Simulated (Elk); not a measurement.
Bands of NbH2

```
Nb H
1.0
     0.00000    2.28456    2.28456
     2.28456    0.00000    2.28456
     2.28456    2.28456    0.00000
Nb H
1 2
Direct
  0.00000 0.00000 0.00000
  0.25000 0.25000 0.25000
  0.75000 0.75000 0.75000
```

Atoms are numbered in the order listed.

Conventional cell: a = 4.569 Å, b = 4.569 Å, c = 4.569 Å, α = 90.00°, β = 90.00°, γ = 90.00°. Nb (atom 1) has 8 H at 1.98 Å as nearest neighbours. Around H (atom 2) lie 4 Nb at 1.98 Å.

Structure from Materials Project entry mp-24154 (possibly hypothetical), not relaxed further.

Spin polarisation is left out, and whether a magnetic state lies lower isn't shown here.

All numbers below come from DFT, PBE, all-electron APW+lo, Dirac cores, scalar-relativistic bands in Elk 11.2.3 with local patches.

Settings: a Γ-centred 12×12×12 k mesh, Fermi–Dirac smearing of 0.0272 eV, R·Kmax = 8 on the mean sphere radius, lmax = 10, no spin polarisation; no run of a second program bears this one out, and levels, gaps and moments can depend on Elk's basis and start.

Points in fractions of the reciprocal vectors of this cell: Γ (0, 0, 0), X (0.5, 0, 0.5), U (0.625, 0.25, 0.625), K (0.375, 0.375, 0.75), L (0.5, 0.5, 0.5), W (0.5, 0.25, 0.75). The path joins them by straight lines in the order Γ–X–U–K–Γ–L–W–X; legs that retrace an earlier one aren't tabulated. Energies are in eV from the Fermi level.

Q: Metal or insulator at this level of theory?

A: No gap opens: metallic or semimetallic.

Q: Tabulate bands 4 to 10, counted from the lowest band of the run, along the path.

A: 
| k (1/Å) | point | band 4 | band 5 | band 6 | band 7 | band 8 | band 9 | band 10 |
| --- | --- | --- | --- | --- | --- | --- | --- | --- |
| 0.00 | Γ | -31.23 | -10.70 | -1.36 | -1.36 | -1.36 | -1.24 | 1.22 |
| 0.20 |  | -31.24 | -10.51 | -2.91 | -1.24 | -1.24 | 0.51 | 0.98 |
| 0.39 |  | -31.27 | -9.97 | -4.30 | -0.90 | -0.90 | 0.31 | 1.47 |
| 0.59 |  | -31.32 | -9.14 | -5.46 | -0.67 | -0.33 | -0.33 | 1.75 |
| 0.79 |  | -31.36 | -8.09 | -6.37 | -1.75 | 0.45 | 0.45 | 2.08 |
| 0.98 |  | -31.41 | -7.02 | -6.94 | -2.78 | 1.38 | 1.38 | 2.41 |
| 1.18 |  | -31.44 | -7.41 | -5.83 | -3.69 | 2.33 | 2.33 | 2.65 |
| 1.38 | X | -31.45 | -7.54 | -5.10 | -4.32 | 2.74 | 2.82 | 2.82 |
| 1.54 |  | -31.45 | -7.48 | -5.21 | -4.21 | 2.46 | 2.74 | 3.04 |
| 1.70 |  | -31.43 | -7.31 | -5.47 | -3.89 | 1.84 | 2.50 | 3.65 |
| 1.86 | U | -31.40 | -7.14 | -5.79 | -3.41 | 1.19 | 2.13 | 4.36 |
| 2.03 |  | -31.41 | -7.03 | -5.97 | -3.20 | 0.79 | 2.14 | 4.28 |
| 2.20 |  | -31.42 | -6.84 | -6.23 | -2.99 | 0.39 | 2.23 | 4.38 |
| 2.37 |  | -31.42 | -6.84 | -6.23 | -2.99 | 0.39 | 2.23 | 4.38 |
| 2.54 |  | -31.41 | -7.03 | -5.97 | -3.20 | 0.79 | 2.14 | 4.28 |
| 2.70 | K | -31.40 | -7.14 | -5.79 | -3.41 | 1.19 | 2.13 | 4.36 |
| 2.89 |  | -31.37 | -7.08 | -6.08 | -2.83 | 0.59 | 1.59 | 3.89 |
| 3.07 |  | -31.34 | -7.31 | -6.20 | -2.29 | 0.21 | 0.98 | 3.72 |
| 3.25 |  | -31.30 | -7.87 | -6.08 | -1.77 | 0.06 | 0.36 | 3.13 |
| 3.43 |  | -31.27 | -8.63 | -5.69 | -1.28 | -0.21 | 0.14 | 2.25 |
| 3.62 |  | -31.25 | -9.41 | -5.01 | -1.01 | -0.69 | 0.41 | 1.55 |
| 3.80 |  | -31.24 | -10.09 | -4.03 | -1.06 | -1.06 | 0.77 | 1.26 |
| 3.98 |  | -31.23 | -10.54 | -2.79 | -1.28 | -1.27 | 0.38 | 1.09 |
| 4.16 | Γ | -31.23 | -10.70 | -1.36 | -1.36 | -1.36 | -1.24 | 1.22 |
| 4.36 |  | -31.23 | -10.51 | -2.90 | -1.27 | -1.27 | 0.54 | 1.14 |
| 4.56 |  | -31.25 | -9.99 | -4.18 | -1.05 | -1.05 | 1.03 | 1.03 |
| 4.76 |  | -31.27 | -9.29 | -5.06 | -0.93 | -0.93 | 1.17 | 1.17 |
| 4.96 |  | -31.29 | -8.70 | -5.38 | -1.02 | -1.02 | 1.69 | 1.69 |
| 5.15 |  | -31.31 | -8.44 | -5.20 | -1.16 | -1.16 | 2.30 | 2.30 |
| 5.35 | L | -31.31 | -8.40 | -5.02 | -1.22 | -1.22 | 2.58 | 2.58 |
| 5.51 |  | -31.32 | -8.29 | -5.13 | -1.41 | -1.10 | 2.53 | 2.68 |
| 5.68 |  | -31.34 | -7.97 | -5.44 | -1.86 | -0.75 | 2.39 | 3.03 |
| 5.84 |  | -31.36 | -7.51 | -5.81 | -2.37 | -0.25 | 2.18 | 3.56 |
| 6.00 |  | -31.40 | -7.01 | -6.15 | -2.79 | 0.22 | 2.11 | 4.14 |
| 6.16 |  | -31.44 | -6.62 | -6.38 | -3.07 | 0.34 | 2.48 | 4.61 |
| 6.33 | W | -31.46 | -6.46 | -6.46 | -3.16 | 0.31 | 2.82 | 4.80 |
| 6.50 |  | -31.46 | -6.90 | -5.99 | -3.40 | 0.71 | 2.82 | 4.05 |
| 6.67 |  | -31.45 | -7.25 | -5.55 | -3.85 | 1.58 | 2.82 | 3.42 |
| 6.84 |  | -31.45 | -7.47 | -5.22 | -4.20 | 2.40 | 2.82 | 2.98 |
| 7.01 | X | -31.45 | -7.54 | -5.10 | -4.32 | 2.74 | 2.82 | 2.82 |

Time and hardware: the Elk run behind this (3 atoms in its input) took 88 s (wall time) on one thread (processor not recorded).
